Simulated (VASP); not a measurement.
A run of VASP 6.6.1 is set up as follows.

The input INCAR:

```
SYSTEM = MgRh
ALGO     = Normal         ! electronic algorithm
EDIFF    = 1E-7           ! SCF threshold, eV
ENCUT    = 520            ! plane-wave cutoff, eV
GGA      = PS             ! functional
ISIF     = 2              ! what is computed and relaxed
ISMEAR   = -1             ! smearing method
LASPH    = .TRUE.         ! aspherical terms in the spheres
LCHARG   = .FALSE.        ! write CHGCAR
LREAL    = .FALSE.        ! projectors in reciprocal space
LWAVE    = .FALSE.        ! write WAVECAR
NBANDS   = 16             ! bands
NELM     = 100            ! most SCF steps
PREC     = Accurate       ! precision mode
SIGMA    = 0.05           ! smearing width, eV
```

Contents of KPOINTS:

```
k-points
0
G
  7 7 7
  0 0 0
```

POSCAR

```
MgRh
1.0
    3.0992000000      0.0000000000      0.0000000000
    0.0000000000      3.0992000000      0.0000000000
    0.0000000000      0.0000000000      3.0992000000
Mg Rh
1 1
Direct
    0.0245749215     -0.0191550547     -0.0571093743
    0.5247202985      0.4811843347      0.4428377043
```

Potentials or basis: VASP PAW PBE potentials, release 64 (Mg, Rh_pv).

Launch:

```sh
$ cat potpaw_PBE.64/Mg/POTCAR potpaw_PBE.64/Rh_pv/POTCAR > POTCAR
$ mpirun -np 1 vasp_std > vasp.out
```

**Question.** Estimate the largest force.

**Answer.** 0.007 eV/Å.

**Question.** Estimate the pressure.

**Answer.** -1.8 GPa.

Forces on the atoms (eV/Å):
```
Mg   0.003  0.006 -0.001
Rh  -0.003 -0.006  0.001
```

Caveat: the PAW data sets were made with another functional, which shifts forces and pressure a little.

Cost: the PBEsol single point behind this (2 atoms in its input) took 25 s of wall time on one MPI rank of Intel Xeon Platinum 8488C (Sapphire Rapids). The host was shared, so the time is rough.
